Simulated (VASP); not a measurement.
A calculation with VASP 6.6.1 of GeAs (native input, structure from a POSCAR):

The input INCAR:

```
SYSTEM = GeAs
  PREC = Accurate
  ENCUT = 520
  EDIFF = 1E-7
  ISMEAR = 0
  SIGMA = 0.02
  LREAL = .FALSE.
  LASPH = .TRUE.
  NELM = 100
  ALGO = Normal
  ISIF = 2
  LWAVE = .FALSE.
  LCHARG = .TRUE.
  GGA = PS
  LELF = .TRUE.
  LVHAR = .TRUE.
  NBANDS = 16
```

Contents of KPOINTS:

```
Automatic mesh
0
G
  10 10 10
  0 0 0
```

Contents of POSCAR:

```
GeAs
1.0
   -1.8665950000      1.8665950000      3.0290370000
    1.8665950000     -1.8665950000      3.0290370000
    1.8665950000      1.8665950000     -3.0290370000
As Ge
1 1
Cartesian
    0.0000000000      0.0000000000      2.5198316480
    0.0000000000      0.0000000000      6.0462849880
```

Potentials or basis: VASP PAW PBE potentials, release 64 (As, Ge_d).

Launch:

```sh
$ cat potpaw_PBE.64/As/POTCAR potpaw_PBE.64/Ge_d/POTCAR > POTCAR
$ mpirun -np 1 vasp_std > vasp.out
```

Measurements of this composition are mostly on another form, of space group No. 12.

Question: Write the same calculation in another form: ASE script, structure from a POSCAR.

Answer: As run:

File run.py:

```python
from ase.calculators.vasp import Vasp
from ase.dft.bandgap import bandgap
from ase.io import read

atoms = read('POSCAR')
calc = Vasp(
    directory='calc',
    xc='pbesol',
    pp='PBE',
    setups='recommended',
    prec='Accurate',
    encut=520,
    ediff=1e-07,
    ismear=0,
    sigma=0.02,
    lreal=False,
    lasph=True,
    nelm=60,
    algo='Normal',
    isif=2,
    lwave=False,
    lcharg=True,
    lelf=True,
    lvhar=True,
    kpts=[10, 10, 10],
    gamma=True,
    nbands=16,
)
atoms.calc = calc

print('energy (eV):', atoms.get_potential_energy())
print('free energy (eV):', atoms.get_potential_energy(force_consistent=True))
print('forces (eV/A):')
print(atoms.get_forces())
print('stress (eV/A^3, Voigt):', atoms.get_stress())
print('Fermi level (eV):', calc.get_fermi_level())
gap, top, bottom = bandgap(calc)
print('band gap (eV):', gap, 'from (spin, k, band)', top, 'to', bottom)
```

Contents of POSCAR:

```
GeAs
1.0
   -1.8665950000      1.8665950000      3.0290370000
    1.8665950000     -1.8665950000      3.0290370000
    1.8665950000      1.8665950000     -3.0290370000
As Ge
1 1
Direct
    0.4159460000      0.4159460000      0.0000000000
    0.9980540000      0.9980540000      0.0000000000
```

Potentials or basis: VASP PAW PBE potentials, release 64 (As, Ge_d).

Run with:

```console
$ python run.py
```

Both were run:

|  | native input, structure from a POSCAR | ASE script, structure from a POSCAR |
| --- | --- | --- |
| Pressure | -3.4 GPa | -3.4 GPa |
| Largest force | 0.037 eV/Å | 0.037 eV/Å |
| Band gap on the k mesh | none (metal or under the smearing width) | none (metal or under the smearing width) |

Keys that steer only the numerical path or the files written may differ.

Caveat: the PAW data sets were made with another functional, which shifts forces and pressure a little.

Cost: of two timed runs behind this (PBEsol single point; inputs of 2 atoms), the shorter took 33 s of wall time and the longer 34 s, on one MPI rank of Intel Xeon 6975P-C (Granite Rapids). The hosts were shared, so the times are rough.
